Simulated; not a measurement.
Crystal: GdNi.

```
Gd Ni
1.0
     1.88900   -5.18250    0.00000
     1.88900    5.18250    0.00000
     0.00000    0.00000    4.22100
Gd Ni
2 2
Direct
  0.14000 0.86000 0.75000
  0.86000 0.14000 0.25000
  0.42800 0.57200 0.75000
  0.57200 0.42800 0.25000
```

Alike in all runs: program unnamed; functional PBEsol; potentials or basis built-in PAW; cutoff 420 eV (not typed: the program's choice for these potentials); k mesh 8 × 8 × 6; occupations fermi-dirac, width 0.05 eV.

Starts and where they ended:

| start | free energy over the lowest (meV/atom) | net moment (μB) | site or absolute moments (μB) | gap |
| --- | --- | --- | --- | --- |
| collinear spin, ferrimagnetic start of up to 7 μB | 2.1 | 0.00 | Gd +6.96, -6.96; Ni -0.00, +0.00 | none (metal or under the smearing width) |
| collinear spin, antiferromagnetic start of up to 7 μB | 2.1 | 0.00 | Gd +6.96, -6.96; Ni -0.00, +0.00 | none (metal or under the smearing width) |
| no spin polarisation | 3718.2 | - | - | none (metal or under the smearing width) |
| collinear spin, ferromagnetic start of up to 7 μB | 0.0 | 14.42 | Gd +6.99; Ni -0.03 | none (metal or under the smearing width) |
| collinear spin, ferromagnetic start of up to 8.5 μB | 0.0 | 14.42 | Gd +6.99; Ni -0.03 | none (metal or under the smearing width) |
| collinear spin, random start of up to 7.25 μB | 2.1 | 0.00 | Gd -6.96, +6.96; Ni +0.00, -0.00 | none (metal or under the smearing width) |

The spin-polarised runs without a constraint all converged, yet they end up to 2 meV/atom apart: a converged run can sit in a state that isn't the lowest. Allowing spin polarisation gains 3718 meV/atom. A still lower state may exist.

Caveats: without U or exact exchange the f levels are misplaced, which can close gaps and shift moments and volumes; spin-orbit coupling is left out, which moves the levels of the heavy elements (some runs).

Run times: 6 timed runs behind this (PBEsol single point; inputs of 4 atoms) took 7.1 to 33 s of wall time each (median 26 s), on 2 threads of Intel Xeon 6975P-C (Granite Rapids). Launch command: `dft run input.yaml --threads 2 --pin off --max-ram 5632MiB --backend cpu --events-out ev --progress --plain --runs-dir out`. The hosts were shared with other jobs. The program was a development build.
